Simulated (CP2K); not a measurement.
Crystal: CuPt.

```
Pt Cu
1.0
     4.52657    0.00000    0.00000
     3.70659    2.59828    0.00000
     3.70659    1.16975    2.32007
Pt Cu
1 1
Direct
  0.50000 0.50000 0.50000
  0.00000 0.00000 0.00000
```

The cell comes from a database or a generator and needn't be the stable form of this composition.

| Property | Result |
| --- | --- |
| Program | CP2K 2026.2 |
| Task | single point |
| Functional | PBE |
| Potentials or basis | POTENTIAL_UZH Pt GTH-PBE-q18, Cu GTH-PBE-q11; TZVP-MOLOPT-PBE-GTH basis |
| Density cutoff | 6123 eV |
| k mesh | 11 × 11 × 11 |
| Occupations | fermi-dirac, width 0.05 eV |
| Spin | no spin polarisation |

On this cell: pressure 6.4 GPa; largest force under 0.003 eV/Å; band gap on the k mesh none (metal or under the smearing width).

The same run follows on a disturbed copy (atoms moved at random, drawn with an rms of 0.05 Å):

```
Pt Cu
1.0
     4.52657    0.00000    0.00000
     3.70659    2.59828    0.00000
     3.70659    1.16975    2.32007
Pt Cu
1 1
Direct
  0.50287 0.50280 0.48886
  0.99536 0.98498 0.01210
```

Q: What does the disturbed cell give?

A: The energy (extrapolated to zero smearing) moves by +1.8 meV/atom; pressure 6.6 GPa; largest force 0.176 eV/Å; band gap on the k mesh none (metal or under the smearing width).

Forces in eV/Å, atoms in the order of the input:
```
Pt  -0.109 -0.071  0.119
Cu   0.096  0.066 -0.122
```

Stress tensor (GPa, compression positive):
```
7.19 0.26 0.03
0.26 6.28 0.01
0.03 0.01 6.24
```

The forces don't sum to zero, so they hold noise of the program's grid.

Caveats: the basis of atomic orbitals isn't converged, which shifts pressures, moduli and gaps.

Of two timed runs behind this (PBE single point; inputs of 2 atoms), the shorter took 4.8 min of wall time and the longer 5.7 min, on one thread of AMD EPYC 9R45 (Zen 5) or Intel Xeon 6975P-C (Granite Rapids). Launch command: `OMP_NUM_THREADS=1 cp2k.psmp -i cupt_scf.inp -o cupt_scf.out`. The hosts were shared, so the times are rough.
